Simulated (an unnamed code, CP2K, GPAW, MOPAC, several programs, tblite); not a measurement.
Many methods on one cell: CaYAlO4 (I4mm)

A 7-atom cell of CaYAlO4 (I4mm) from a materials database, relaxed with r2SCAN in the unnamed code, was computed with several methods. It is tetragonal, I4mm (No. 107); a = 3.639 Å, c = 11.801 Å in the conventional setting, 11.16 Å³ an atom. Ca has 9 O at 2.23–2.59 Å; Y has 9 O at 2.23–2.59 Å; Al has 6 O at 1.82–2.04 Å; O has 1 Al at 2.04 Å and 1 Ca at 2.23 Å and 4 Y at 2.59 Å; O has 1 Al at 1.94 Å and 1 Y at 2.23 Å and 4 Ca at 2.59 Å; O has 2 Al at 1.82 Å and 2 Y at 2.43 Å and 2 Ca at 2.53 Å. No spin polarisation and no zero-point or thermal motion.

```
Ca Y Al O
1.0
    -1.81947    1.81947    5.90066
     1.81947   -1.81947    5.90066
     1.81947    1.81947   -5.90066
Ca Y Al O
1 1 1 4
Direct
  0.64346 0.64346 0.00000
  0.35875 0.35875 0.00000
  0.00564 0.00564 0.00000
  0.83266 0.83266 0.00000
  0.17001 0.17001 0.00000
  0.99475 0.49475 0.50000
  0.49475 0.99475 0.50000
```

Gaps and times are for a single point on this cell; volume and bulk modulus come from each method's own relaxation or energy curve at fixed shape, which is too stiff where a cell has free coordinates or axes. Times are rough, from shared hosts (Arm Neoverse V2), and each method has its own mesh and cell size. A dagger marks a closed or tiny gap in a crystal that DFT finds insulating: a failure of the method or a wrong SCF state. A double dagger marks a value from a curve with shape and coordinates held. A star marks a curve whose lowest point is an end point. PM6 (MOPAC), PM7 (MOPAC), GFN1-xTB (tblite) treat a cluster of cells at its zone centre, which samples few k points: where these miss a band edge, the gap comes out too large for that reason alone. Gaps from k meshes are read at a limited set of points (mesh, symmetry points, PBE's band edges), so each method's own least gap may be somewhat smaller. xTB and the PM methods were fitted mostly to molecules, and can miss a solid's gap by electronvolts. Minimal bases can be far off for gaps. GLLB-SC's gap includes the derivative discontinuity. d marks a direct gap, i an indirect one (no mark: not told apart), a dash a value that wasn't computed or didn't pass its checks.

```
                          method              kind  gap (eV)  own volume (Å³/atom)  bulk modulus (GPa)  atoms computed  processor time
light PBE (260 eV, its own mesh)  light plane-wave    3.59 i                     –                   –               7           2.6 s
               GFN1-xTB (tblite)     tight binding     0.00†                10.76‡                102‡             126               –
                             PBE         semilocal    3.58 i                 11.45                165‡               7            21 s
                     PM6 (MOPAC)    semi-empirical      8.56                     –                   –             126               –
                     PM7 (MOPAC)    semi-empirical      2.52               12.21*‡                   –             126               –
                          r2SCAN         semilocal    4.09 i                 11.16                183‡               7            60 s
                  PBE/SZV (CP2K)       small basis    3.92 i               12.38*‡                   –               7               –
                 PBE/DZVP (CP2K)       small basis    3.58 i                11.45‡                165‡               7               –
                  GLLB-SC (GPAW)   model potential      6.74                     –                   –               7               –
```

Against r2SCAN (4.09 eV) and with closed or daggered gaps left aside, the nearest gap at the points sampled is that of PBE/SZV (CP2K) (-0.17 eV) and the farthest that of PM6 (MOPAC) (+4.47 eV). r2SCAN is only a yardstick of convenience: semilocal gaps usually lie below measured ones, which GLLB-SC and hybrids aim to mend.

Volumes against r2SCAN's: PBE +2.5 %.

Runs without a result: GFN2-xTB (tblite) (single point).

The runs are scalar-relativistic, without spin-orbit coupling.
